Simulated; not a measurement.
# TiAl3: a faulty run and its cure

Someone meant to compute TiAl3 with PBEsol, plane waves and PAW and wrote this input.

```yaml
crystal:
  lattice:
    - [2.839677, 0.0, 0.0]
    - [0.0, 4.681264, 0.0]
    - [0.0, 0.0, 4.900742]
  atoms:
    - { symbol: Ti, position: [0.0, 0.5, 0.165916] }
    - { symbol: Al, position: [0.5, 0.5, 0.667271] }
    - { symbol: Al, position: [0.5, 0.0, 0.330912] }
    - { symbol: Al, position: [0.0, 0.0, 0.8359] }
basis:
  ecutwfc: 110
kpoints:
  mp_grid: { grid: [14, 10, 10] }
hamiltonian:
  xc: pbesol
scf:
  occupations: { method: gaussian, width: 0.1 }
  max_iter: 62
output:
  forces: true
  stress: true
  eigenvalues: true
```

Command:

```bash
dft run input.yaml --threads 1 --pin off --max-ram 2560MiB --backend cpu --events-out ev --progress --plain --runs-dir out
```

The program printed (HF is the Harris–Foulkes energy, dr2 the density residual in eV):

```text
Pseudopotential: Al, paw, valence charge 3, recommended cutoff 420 eV (normal)
Crystal: 4 atoms, lattice volume = 65.147 Å³
Basis set: ecut = 110 eV, 185 PW (Γ), exchange–correlation on 20×36×36 points (8 copies of the dense FFT grid, shifted against one another)
Bands: 15, of which v1, the nominal top of the filled ones, is band 11 counted from 1 (10 counted from 0)
Symmetry: 4 space group operations
Space group: Pmm2 (ITA 25), of the structure as read, at distance tolerance 4.0e-5 Å
k-points: 288 of 1400 (time reversal used)
PAW frozen core: Ti, regenerated for the run's functional, and the local potential with it (the file was generated under x = pbe(κ = 0.804, μ = 0.2195), c = pbe(β = 0.0667))
PAW frozen core: Al, regenerated for the run's functional, and the local potential with it (the file was generated under x = pbe(κ = 0.804, μ = 0.2195), c = pbe(β = 0.0667))
Initial density: superposition of atomic densities, corrected by the library's trained network
SCF iter   1: HF=-3999.011496 eV  Δρ=2.54e-1  dr2=4.20e1
SCF iter   2: HF=-3981.665152 eV  Δρ=1.31e-1  dr2=8.97e0
SCF iter   3: HF=-3976.899438 eV  Δρ=2.94e-2  dr2=1.63e0
SCF iter   4: HF=-3976.726469 eV  Δρ=1.11e-2  dr2=1.51e-1
   ...
SCF iter   8: HF=-3976.651229 eV  Δρ=6.39e-5  dr2=3.46e-6
SCF iter   9: HF=-3976.651229 eV  Δρ=4.21e-5  dr2=1.24e-6
SCF iter  10: F=-3976.651228 eV  HF=-3976.651228 eV  Δρ=8.05e-6  dr2=5.78e-8
SCF 1 converged in 10 iterations: F = -3976.651228 eV  dr2 = 5.78e-8
SCF converged after 10 iterations
Free energy (F): -3976.651228 eV
E sigma→0 (E₀):  -3976.645711 eV
Entropy (-TS):   -0.011035 eV (-2.759 meV/atom)
Fermi energy:    10.093242 eV
--- Forces (eV/Å), atoms counted from 1 ---
  atom   1  Ti     0.00000000     0.00000000    -0.00801433
  atom   2  Al     0.00000000     0.00000000    -0.06212367
  atom   3  Al     0.00000000     0.00000000     0.16263255
  atom   4  Al     0.00000000     0.00000000    -0.09213255
--- Stress (GPa, compression-positive) ---
       17.473891       0.000000       0.000000
        0.000000      25.985738       0.000000
        0.000000       0.000000      27.442245
  P = ⅓ Tr σ = 23.6340 GPa (236.340 kbar)
```

**Question.** What is the cause?
A. An SCF threshold too tight for the iterations allowed
B. Too few SCF iterations allowed
C. An atom listed twice
D. No spin polarisation on a magnet
E. A cutoff far under the potentials' need

**Answer.** E. The plane waves can't represent the pseudo-wavefunctions. The cure is the recommended cutoff.

The change to the input (which also takes the iteration limit of the reference run):

```diff
 basis:
-  ecutwfc: 110
+  ecutwfc: 420
 scf:
-  max_iter: 62
```

Result of the mended run: a pressure of -2.44 GPa, a largest force of 0.048 eV/Å, no gap. The faulty run's energy lay 17.96 eV per atom higher.

Time of the mended run: 26 s on 1 thread of Intel(R) Xeon(R) Platinum 8488C (Sapphire Rapids), with other jobs on the host, peak memory 0.6 GiB.

This form isn't the usual stable structure of the compound.